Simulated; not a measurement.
Crystal: FeI2.

```
I Fe
1.0
     4.04000    0.00000    0.00000
    -2.02000    3.49874    0.00000
     0.00000    0.00000    6.75000
I Fe
2 1
Cartesian
  2.0200 1.1662 5.0625
  0.0000 2.3325 1.6875
  0.0000 0.0000 0.0000
```

| Property | Result |
| --- | --- |
| Program | unnamed code |
| Task | relaxation of cell and atoms |
| Functional | PBEsol |
| Dispersion | D4 |
| Potentials or basis | built-in PAW |
| Cutoff | 420 eV (not typed: the program's choice for these potentials) |
| k mesh | 8 × 8 × 4 |
| Occupations | fermi-dirac, width 0.05 eV |
| Spin | collinear spin, ferromagnetic start |
| Starting moments | [0.0, 0.0, 3.0] μB |

At the start: volume 31.80 Å³/atom.

Problem. How do energy, volume and symmetry change on relaxing?

Solution. It ends after 6 steps and the volume is 28.06 Å³/atom (-11.8 %); space group P-3m1 (No. 164, to 0.05 Å); moment 3.99 μB per cell.

The path:
```csv
step,energy change (eV),largest force (eV/Å),volume (Å³)
1,0.0000,0.7493,95.41
2,-0.1517,0.5779,87.78
3,-0.2047,0.1060,83.32
4,-0.2065,0.0001,84.50
5,-0.2067,0.0017,84.19
6,-0.2043,0.0018,84.19
```

Final structure:
```
I Fe
1.0
     3.86082    0.00000    0.00000
    -1.93041    3.34357    0.00000
     0.00000    0.00000    6.52189
I Fe
2 1
Direct
  0.66667 0.33333 0.75351
  0.33333 0.66667 0.24649
  0.00000 0.00000 0.00000
```

Caveat: the plane-wave basis is chosen anew once the cell has moved, so the energies of steps on either side of that aren't comparable; the volume moved by -12 % from the deposited cell, more than functionals usually miss; the PAW data sets come from PBE, with cores solved anew for the run's functional, which leaves a small shift of forces and pressure.

Cost: the PBEsol+D4 cell relaxation behind this (3 atoms in its input) took 38 s (wall time) on 2 threads of Arm Neoverse V2, with a peak memory of 0.49 GiB. Launch command: `dft run input.yaml --threads 2 --pin off --max-ram 5120MiB --backend cpu --events-out ev --progress --plain --runs-dir out`. The host was shared, and the program was a development build.
